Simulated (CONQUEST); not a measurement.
# TaS2 (P-3m1) in CONQUEST: a series of runs

One crystal, TaS2, is run at these levels: PBE; tasks: single point.

Everything below comes from runs of CONQUEST 1.3. Logs are shortened: lines on timing, memory, paths and dates and some standing lists are left out, and cuts for length are marked.

### 1 The crystal as given

Symmetry: P-3m1, No. 164, trigonal system. Conventional cell: a = 3.350 Å, b = 3.350 Å, c = 5.860 Å, α = 90.00°, β = 90.00°, γ = 120.00°. Ta (site symmetry -3m) is surrounded by 6 S at 2.43 Å. Around S (site symmetry 3m) lie 3 Ta at 2.43 Å.

### 2 Single point, PBE

Input file Conquest_input:

```
IO.Title TaS2
IO.Coordinates coords.dat
IO.FractionalAtomicCoords T
IO.Iprint 2
IO.Iprint_init 1
General.NumberOfSpecies 2
General.PseudopotentialType hamann
AtomMove.TypeOfRun static
AtomMove.FullStress T
Grid.GridCutoff 120
DM.SolutionMethod diagon
Diag.MPMesh T
Diag.GammaCentred T
Diag.MPMeshX 1
Diag.MPMeshY 1
Diag.MPMeshZ 1
Diag.kT 0.00183747
minE.SCTolerance 1e-6
SC.MaxIters 100
IO.AtomChargeOutput T
%block ChemicalSpeciesLabel
1 180.950 Ta
2 32.070 S
%endblock
```

Input file coords.dat:

```
    6.3305825175     0.0000000000     0.0000000000
    0.0000000000    10.9648905611     0.0000000000
    0.0000000000     0.0000000000    11.0737950903
6
  0.0000000000   0.0000000000   0.0000000000 1 T T T
  0.5000000000   0.5000000000   0.0000000000 1 T T T
  0.0000000000   0.3333333330   0.2500000000 2 T T T
  0.5000000000   0.8333333330   0.2500000000 2 T T T
  0.0000000000   0.6666666670   0.7500000000 2 T T T
  0.5000000000   0.1666666670   0.7500000000 2 T T T
```

Potentials or basis: PseudoDojo NC PBE, SZP, grid cutoff 120 Ha.

Started as:

```
$ Conquest
```

The program printed:

```text
Simulation cell dimensions:     6.3306 a0 x    10.9649 a0 x    11.0738 a0

      Atomic coordinates (a0)
         Atom         X         Y         Z  Species
            1    0.0000    0.0000    0.0000        1
            2    3.1653    5.4824    0.0000        1
            3    0.0000    3.6550    2.7684        2
            4    3.1653    9.1374    2.7684        2
            5    0.0000    7.3099    8.3053        2
            6    3.1653    1.8275    8.3053        2

         Monkhorst-Pack mesh:   1 x   1 x   1 gamma-centred
        This calculation includes non-local pseudopotentials,
         with a maximum core radius of      7.79231071

    Job title: TaS2
    Job to be run: static calculation

    Ground state search:
      Support functions represented with PAO basis
      1:1 PAO to SF mapping
      Non-spin-polarised electrons
      Solving for the K matrix using diagonalisation
      Using Fermi-Dirac smearing

    Integration grid size:     32 x   60 x   60

    Integration grid spacing:  0.198 a0 x 0.183 a0 x 0.185 a0

    Number of species:  2
    --------------------------------------------------------
    |   #  mass (au)  Charge (e)  SF Rad (a0)  NSF  Label  |
    --------------------------------------------------------
    |   1    180.950      13.000        8.111   13  Ta     |
    |   2     32.070       6.000        6.331    9  S      |
    --------------------------------------------------------
          SCF tolerance:                 0.00000100
          SCF iterations:               100

    The functional used will be GGA PBE96

           radial cut-off to be used is taken to be max PAO cut-off radius for this species:    7.792311

           greatest ang. mom. for making density from PAOs:  2

           radial cut-off to be used is taken to be max PAO cut-off radius for this species:    6.083497

           greatest ang. mom. for making density from PAOs:  2
    Minimum blocs/proc is     1800. Maximum blocs/proc is     1800
    set_atom_dens: In set_atomic_density, electrons :      50.000000000000
 matrix_size & matrix_size_padH =           62          62

    Screened ion int: energy:    -122.540137586387 Ha

    new_SC_potl: Starting.  Tolerance:  0.10000E-05

    PulayMixSC: Starting Pulay mixing, A_up =  0.500 A_dn =  0.500
    PulayMixSC: Spin non-polarised calculation.
          Harris-Foulkes Energy            :      -174.229857617335654 Ha
          (TS=0 as O(N) or entropic contribution is negligible)
          DFT Total Energy                 :      -173.921579111012363 Ha
          Total number of electrons        :        50.000000000001421
    PulayMixSC: Pulay iteration     1 residual:              0.45328E-02
          Harris-Foulkes Energy            :      -174.307150181489391 Ha
          GroundState Energy (E-(1/2)TS)   :      -174.307501119161429 Ha
          Free Energy (E-TS)               :      -174.307852056833497 Ha
          DFT Total Energy                 :      -172.963474250744667 Ha
          Total number of electrons        :        50.000014471889251
    PulayMixSC: Pulay iteration     2 residual:              0.69579E-02
          Harris-Foulkes Energy            :      -174.170283373918835 Ha
          (TS=0 as O(N) or entropic contribution is negligible)
          DFT Total Energy                 :      -173.912257008088318 Ha
          Total number of electrons        :        50.000021694945886
    PulayMixSC: Pulay iteration     3 residual:              0.30144E-02
          Harris-Foulkes Energy            :      -174.110665135069667 Ha
          GroundState Energy (E-(1/2)TS)   :      -174.111600257784886 Ha
          Free Energy (E-TS)               :      -174.112535380500077 Ha
          DFT Total Energy                 :      -174.075851672517587 Ha
          Total number of electrons        :        50.000030063516519
    PulayMixSC: Pulay iteration     4 residual:              0.15236E-02
          Harris-Foulkes Energy            :      -174.101771720646099 Ha
          GroundState Energy (E-(1/2)TS)   :      -174.104864841799980 Ha
          Free Energy (E-TS)               :      -174.107957962953833 Ha
          DFT Total Energy                 :      -174.100186460936953 Ha
          Total number of electrons        :        50.000034825096506
    PulayMixSC: Pulay iteration     5 residual:              0.40552E-03
          Harris-Foulkes Energy            :      -174.101925681441344 Ha
          GroundState Energy (E-(1/2)TS)   :      -174.104925782165736 Ha
          Free Energy (E-TS)               :      -174.107925882890100 Ha
          DFT Total Energy                 :      -174.099646396431069 Ha
          Total number of electrons        :        50.000037654757740
    PulayMixSC: Pulay iteration     6 residual:              0.36710E-03
          Harris-Foulkes Energy            :      -174.099691398691533 Ha
          GroundState Energy (E-(1/2)TS)   :      -174.103862705310917 Ha
          Free Energy (E-TS)               :      -174.108034011930272 Ha
          DFT Total Energy                 :      -174.094515360587593 Ha
          Total number of electrons        :        50.000039000366634
    PulayMixSC: Pulay iteration     7 residual:              0.49192E-03
          Harris-Foulkes Energy            :      -174.101867509396584 Ha
          GroundState Energy (E-(1/2)TS)   :      -174.104887038850165 Ha
          Free Energy (E-TS)               :      -174.107906568303747 Ha
          DFT Total Energy                 :      -174.099818426688273 Ha
          Total number of electrons        :        50.000038431576208
    PulayMixSC: Pulay iteration     8 residual:              0.31354E-03
          Harris-Foulkes Energy            :      -174.100839822672981 Ha
          GroundState Energy (E-(1/2)TS)   :      -174.104312078589231 Ha
          Free Energy (E-TS)               :      -174.107784334505510 Ha
          DFT Total Energy                 :      -174.100819076730488 Ha
          Total number of electrons        :        50.000038730688829
    PulayMixSC: Pulay iteration     9 residual:              0.33204E-04
          Harris-Foulkes Energy            :      -174.100755068458454 Ha
          GroundState Energy (E-(1/2)TS)   :      -174.104269157992405 Ha
          Free Energy (E-TS)               :      -174.107783247526356 Ha
          DFT Total Energy                 :      -174.100754684284539 Ha
          Total number of electrons        :        50.000038647738727
    PulayMixSC: Pulay iteration    10 residual:              0.43488E-05
          Harris-Foulkes Energy            :      -174.100732084788206 Ha
          GroundState Energy (E-(1/2)TS)   :      -174.104257684224564 Ha
          Free Energy (E-TS)               :      -174.107783283660922 Ha
          DFT Total Energy                 :      -174.100731825905825 Ha
          Total number of electrons        :        50.000038815165475
    PulayMixSC: Pulay iteration    11 residual:              0.35326E-05
          Harris-Foulkes Energy            :      -174.100745532742565 Ha
          GroundState Energy (E-(1/2)TS)   :      -174.104264524163028 Ha
          Free Energy (E-TS)               :      -174.107783515583492 Ha
          DFT Total Energy                 :      -174.100745510490810 Ha
          Total number of electrons        :        50.000039093194850
    PulayMixSC: Pulay iteration    12 residual:              0.96454E-06
    PulayMixSC: Reached SCF tolerance of  0.96454E-06 after     12 iterations
      | Number of electrons      =        50.000039
      |* band energy as 2Tr[K.H] =       -42.196946607090148 Ha
      |  screened ion-ion energy =      -122.540137586386734 Ha
      |  Ha correction           =         0.338486731141134 Ha
      |  XC correction           =        -9.702196639832385 Ha
      | GS Energy as E-(1/2)TS   =      -174.104264524163028 Ha
      | Free Energy as E-TS      =      -174.107783515583492 Ha
      |* Harris-Foulkes energy   =      -174.100745532742565 Ha
      |* DFT total energy        =      -174.100745510490810 Ha
      |  estimated accuracy      =        -0.000000022251754 Ha

    force: Forces on atoms (Ha/a0)
    force:  Atom   X              Y              Z
    force:     1  -0.0000000000  -0.0000000000   0.0000000000
    force:     2  -0.0000000000   0.0000000000   0.0000000000
    force:     3  -0.0000000004   0.0118093216   0.0017592787
    force:     4  -0.0000000004   0.0118093232   0.0017592817
    force:     5   0.0000000002  -0.0118093216  -0.0017592787
    force:     6   0.0000000002  -0.0118093232  -0.0017592817

    force: Maximum force :        0.01180932(Ha/a0) on atom         4 in y direction
    force: Force Residual:        0.00974868 Ha/a0
    force: Total stress:        -46.18843217     0.00000028     0.00000004 GPa
                             0.00000030   -18.51581849    -2.02321665
                             0.00000004    -2.02321665   -16.53702565
    force: Average pressure:     27.08042544 GPa

    force: Finished force
    get_E_and_F: Change in energy during last step of electronic optimisation: -0.13448E-04

    BIBLIOGRAPHY: Please consider citing the following references in the conquest.bib file

    CONQUEST:         Bowler2002pt, Miyazaki2004, Nakata2020
    Basis:            Bowler2019
    DM:               Bowler:2006xr
    Pseudopotentials: Hamann2013, Bowler2019
    XC functional:    Perdew1996
```

Wall time 24 s (1 thread of Intel Xeon Platinum 8488C (Sapphire Rapids), shared host); peak memory 0.59 GiB.

The run converged, but some of its settings lie outside the range that counts as converged, so its numbers aren't taken as properties of the crystal.

What came out:

```yaml
Free_energy: -4737.7141 eV
Pressure: 27.1 GPa
Largest_force: 0.614 eV/Å
Band_gap_on_the_k_mesh: 0.13 eV
Mulliken_charges: Ta +0.66; S -0.33 e
```

Caveat: the k mesh is coarse (spacing up to 1.88 Å⁻¹), so the values aren't converged; the atomic basis is small; Mulliken charges move with the basis; spin-orbit coupling is left out, which moves the levels of the heavy elements; an odd mesh through Γ misses points on the zone boundary, where band edges often lie; this functional lacks dispersion, which binds the layers, so the pressure and a relaxed spacing across them are unreliable; the basis of atomic orbitals isn't converged, which shifts pressures, moduli and gaps.

### 3 Single point, PBE

Edit Conquest_input of step 2 so:

```diff
@@ -13,3 +13,3 @@
 Diag.GammaCentred T
-Diag.MPMeshX 1
+Diag.MPMeshX 2
 Diag.MPMeshY 1
```

coords.dat is that of step 2.

Potentials or basis: PseudoDojo NC PBE, SZP, grid cutoff 120 Ha.

Started as:

```
$ Conquest
```

Run time: 23 s. Hardware: 1 thread of Intel Xeon Platinum 8488C (Sapphire Rapids), shared host; peak memory 0.59 GiB.

These settings aren't checked as converged: the numbers below hold their error.

Results:

| Property | Result |
| --- | --- |
| Free energy | -4745.8300 eV |
| Pressure | 16.2 GPa |
| Largest force | 1.297 eV/Å |
| Band gap on the k mesh | none (metal or under the smearing width) |
| Mulliken charges | Ta +0.67; S -0.34 e |


(Continued in part 2 of 2.)
